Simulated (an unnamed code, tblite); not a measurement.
# AlHO2 with GFN1-xTB from a Python script

These are simulated results from tblite 0.8.0, not measurements. The cell began as a measured structure and was relaxed with r2SCAN in plane waves (unnamed code). All runs are without spin polarisation.

It is orthorhombic, Pmn2_1 (No. 31); conventional cell a = 2.832 Å, b = 4.226 Å, c = 4.714 Å, 7.05 Å³ an atom. Al is surrounded by 6 O at 1.86–2.04 Å; H is surrounded by 2 O at 1.02–1.54 Å; O is surrounded by 1 H at 1.54 Å and 3 Al at 1.86 Å; O is surrounded by 1 H at 1.02 Å and 3 Al at 1.96–2.04 Å.

tblite solves periodic systems at the zone centre alone, so the script builds a cluster of 3×2×2 conventional cells (96 atoms), which folds in a coarse mesh of k points.

run.py reads:

```python
import json
from ase import Atoms
from ase.build import make_supercell
from ase.units import Bohr, GPa, Hartree
from tblite.interface import Calculator

atoms = Atoms(['Al', 'Al', 'H', 'H', 'O', 'O', 'O', 'O'],
              cell=[[2.83223535, 0.0, 0.0], [0.0, 4.22599898, 0.0], [0.0, 0.0, 4.7140745]],
              scaled_positions=[[0.0, 0.723586829, -0.000814035], [0.5, 0.276413171, 0.499185965], [0.0, 0.806728501, 0.481572777], [0.5, 0.193271499, 0.981572777], [0.0, 0.500824941, 0.657896479], [0.5, 0.499175059, 0.157896479], [0.0, 0.000862619, 0.35374478], [0.5, 0.999137381, 0.85374478]],
              pbc=True)
cluster = make_supercell(atoms, [[3, 0, 0], [0, 2, 0], [0, 0, 2]])
calc = Calculator('GFN1-xTB', cluster.numbers, cluster.positions / Bohr, lattice=cluster.cell[:] / Bohr, periodic=cluster.pbc)
calc.set('temperature', 0.02 / Hartree)
calc.set('max-iter', 150)
res = calc.singlepoint()
levels = res.get('orbital-energies') * Hartree
nv = round(res.get('orbital-occupations').sum() / 2)
cells = len(cluster) // len(atoms)
out = {'energy_per_cell': res.get('energy') * Hartree / cells, 'homo': levels[nv - 1], 'lumo': levels[nv],
       'stress': (-res.get('virial') * Hartree / cluster.get_volume() / GPa).tolist(), 'charges': res.get('charges')[:len(atoms)].tolist(), 'electrons': 2 * nv / cells}
json.dump(out, open('results.json', 'w'))
for key, value in out.items():
    print(key, value)
```

Command: `python run.py`.

What it printed:

```
------------------------------------------------------------
  cycle        total energy    energy error   density error
------------------------------------------------------------
      1     -249.9070242900  -2.5007033E+02   9.5263745E-01
      2     -263.6650412879  -1.3758017E+01   4.1532240E-01
      3     -269.4341300999  -5.7690888E+00   3.8063754E-01
      4     -272.5367543974  -3.1026243E+00   8.0243845E-02
      5     -272.8528565424  -3.1610215E-01   2.1759061E-02
      6     -272.8605713024  -7.7147599E-03   1.3168129E-02
      7     -272.8690298245  -8.4585222E-03   8.6196082E-04
      8     -272.8690354203  -5.5957853E-06   9.0039143E-04
      9     -272.8690088453   2.6574989E-05   1.0538495E-03
     10     -272.8690570851  -4.8239751E-05   3.6775357E-04
     11     -272.8690650402  -7.9551048E-06   2.4789117E-05
     12     -272.8690650680  -2.7764827E-08   9.4855555E-06
------------------------------------------------------------

energy_per_cell -618.7621219726941
homo -18.369341823842827
lumo -17.09644441338657
stress [[32.05388085028022, -2.721129259630666e-05, -8.51386811047136e-06], [-2.7211292596875386e-05, 33.16664163146869, 1.4134285234269088e-05], [-8.51386811075615e-06, 1.4134285233995401e-05, 28.765114564940866]]
charges [0.42948883057706505, 0.4295230624289388, 0.4539692220917052, 0.4539691579571452, -0.4458917875422532, -0.445880697334029, -0.4375863089323542, -0.43758133855513726]
electrons 32.0
```

The cycle table is in hartree for the whole cluster, and the lines after it are in eV (the energy for one cell). The printed stress is in GPa and positive in compression, and the pressure is its mean diagonal.

GFN1-xTB gives a gap of 1.27 eV. On the same cell, plane-wave PBE (unnamed code, 10×6×6 k points and the special points) gives a gap of 6.01 eV and r2SCAN a gap of 6.86 eV; on shared hosts these took about 12 and 31 core-seconds on the 8-atom cell. Semilocal gaps usually lie below measured ones. xTB was fitted to molecules, so gaps, charges and pressures of solids can be far off, and the gap also depends on the size of the cluster.

The same script was run on cells scaled at fixed shape and fractional coordinates:

| volume (Å³/atom) | energy (meV/atom) | pressure (GPa, positive in compression) | gap (eV) |
| --- | --- | --- | --- |
| 6.21 | 272.1 | 76.10 | 1.72 |
| 6.63 | 106.8 | 50.43 | 1.48 |
| 7.05 | 0.0 | 31.33 | 1.27 |
| 7.48 | -62.9 | 16.95 | 1.10 |
| 7.90 | -92.6 | 6.02 | 0.95 |

The minimum lies beyond the largest of these volumes.

xTB was fitted mostly to molecules, and a small cluster samples few k points, so gaps, pressures and kinks along a curve can be far from a solid's.
